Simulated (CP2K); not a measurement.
The system is CoO.

```xyz
2
Lattice="3.0144 0.0000 0.0000 1.5072 2.6105 0.0000 1.5072 0.8702 2.4612" Properties=species:S:1:pos:R:3 pbc="T T T"
Co    0.0000    0.0000    0.0000
O     3.0144    1.7404    1.2306
```

Program: CP2K 2026.2. Alike in all runs: task band structure; spin collinear, ferromagnetic start; cell as given; k mesh 11 × 11 × 11.

Problem. Order these runs on this cell by their pressure, lowest first.
A. level LDA; potentials or basis GTH_POTENTIALS Co GTH-PADE-q17, O GTH-PADE-q6; TZVP-MOLOPT-PBE-GTH basis; smearing fermi-dirac 0.05 eV; EPS_DEFAULT 1.0E-9; NGRIDS 4; points a segment of the path (NPOINTS) 10; bands added on the path 6; CUTOFF of the grids 850 Ry
B. level PBEsol; potentials or basis POTENTIAL_UZH Co GTH-PBE-q17, O GTH-PBE-q6; TZVP-MOLOPT-PBE-GTH basis; smearing fermi-dirac 0.01 eV; EPS_DEFAULT 1.0E-10; NGRIDS 5; points a segment of the path (NPOINTS) 8; bands added on the path 2; CUTOFF of the grids 850 Ry
C. level PBE; potentials or basis POTENTIAL_UZH Co GTH-PBE-q17, O GTH-PBE-q6; TZVP-MOLOPT-PBE-GTH basis; smearing fermi-dirac 0.01 eV; EPS_DEFAULT 1.0E-10; NGRIDS 4; points a segment of the path (NPOINTS) 10; bands added on the path 2; CUTOFF of the grids 850 Ry
D. level r2SCAN; potentials or basis POTENTIAL_UZH Co GTH-SCAN-q17, O GTH-SCAN-q6; TZVP-MOLOPT-SCAN-GTH basis; smearing fermi-dirac 0.05 eV; EPS_DEFAULT 1.0E-9; NGRIDS 5; points a segment of the path (NPOINTS) 6; bands added on the path 4; CUTOFF of the grids 1250 Ry

Solution. A (-18.8 GPa), B (-9.3 GPa), D (-7.0 GPa), C (-0.5 GPa).

Caveats: the basis of atomic orbitals isn't converged, which shifts pressures, moduli and gaps; a cell with one magnetic atom can't hold antiferromagnetic order, which such compounds often take; the potentials were made for another functional, which shifts forces and pressure (some runs).

Wall times with 2 atoms in the input: LDA band structure, 2.5 min; PBE band structure, 3.4 min; PBEsol band structure, 4.3 min; r2SCAN band structure, 4.7 min. They ran on one thread of Arm Neoverse V1. Launch command: `OMP_NUM_THREADS=1 cp2k.psmp -i coo_bands.inp -o coo_bands.out`. This isn't a like-for-like benchmark. The hosts were shared with other jobs, which can slow a run.
